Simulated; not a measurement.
# SiH₈N₂F₆: field gradients at two levels of theory

Cell: a Materials Project structure (computed, not necessarily an observed phase), taken as it stands.

```cif
data_SiH8N2F6
_symmetry_space_group_name_H-M 'P6_3mc'
_symmetry_Int_Tables_number 186
_cell_length_a 5.9389
_cell_length_b 5.9389
_cell_length_c 9.6209
_cell_angle_alpha 90.000
_cell_angle_beta 90.000
_cell_angle_gamma 120.000
loop_
_atom_site_label
_atom_site_type_symbol
_atom_site_symmetry_multiplicity
_atom_site_Wyckoff_symbol
_atom_site_fract_x
_atom_site_fract_y
_atom_site_fract_z
Si Si 2 b 0.6667 0.3333 0.7481
H3 H 6 c 0.9054 0.8108 0.0464
H4 H 6 c 0.5722 0.4278 0.4047
H5 H 2 a 0.0000 0.0000 0.6883
H8 H 2 b 0.6667 0.3333 0.2629
N19 N 2 a 0.0000 0.0000 0.5813
N21 N 2 b 0.6667 0.3333 0.3698
F23 F 6 c 0.8036 0.6073 0.8527
F24 F 6 c 0.5298 0.4702 0.6461
```

One atom of each set is listed.

First run. Method: Kohn–Sham DFT, PBE, plane waves and PAW, scalar-relativistic, 420 eV cutoff, Γ-centred 5×5×3 k-points, Fermi–Dirac smearing 0.02 eV.

```json
{"site": "H3", "V_zz (10²¹ V/m²)": "3.07", "η": "0.01"}
{"site": "H4", "V_zz (10²¹ V/m²)": "3.09", "η": "0.01"}
{"site": "H5", "V_zz (10²¹ V/m²)": "3.14", "η": "0.00"}
{"site": "H8", "V_zz (10²¹ V/m²)": "3.13", "η": "0.00"}
{"site": "N19", "V_zz (10²¹ V/m²)": "0.24", "η": "0.00"}
{"site": "N21", "V_zz (10²¹ V/m²)": "0.040", "η": "0.00"}
{"site": "F23", "V_zz (10²¹ V/m²)": "11.96", "η": "0.10"}
{"site": "F24", "V_zz (10²¹ V/m²)": "11.93", "η": "0.02"}
```

Second run. The same atoms and settings, except that the functional is r2SCAN and the cutoff is 500 eV.

(1) Given the first result, estimate the second.

## Answers

(1) 

```csv
site,V_zz,η,change of V_zz
H3,3.00,0.01,-0.07
H4,3.02,0.01,-0.07
H5,3.07,0.00,-0.07
H8,3.06,0.00,-0.07
N19,0.26,0.00,+0.02
N21,0.034,0.00,-0.01
F23,12.03,0.09,+0.07
F24,12.01,0.01,+0.08
```

The largest change of V_zz is on F24, from 11.93 to 12.01. In per cent, |V_zz| changes by -2 on H, +1 on F (all sites that start above 0.5). Sites with |V_zz| of 0.02 or less aren't listed.

The lattice is static: at room temperature ammonium may turn and average the couplings of its hydrogen.
For the second run: At this cell the principal stresses reach 5 GPa in size with r2SCAN, which can matter for small gradients. The largest force is 0.5 eV/Å, so the atoms aren't at the calculated equilibrium and relaxing them would move these values.

Run times: of two timed runs behind this (inputs of 34 atoms), the shorter needed 42 s of wall time and the longer 67 s, on one thread of Arm Neoverse V2. Launch command: `dft run input.yaml --threads 1 --pin off --max-ram 2560MiB --backend cpu --events-out ev --progress --plain --runs-dir out`. The hosts were shared, so the times are rough. The program was a development build.
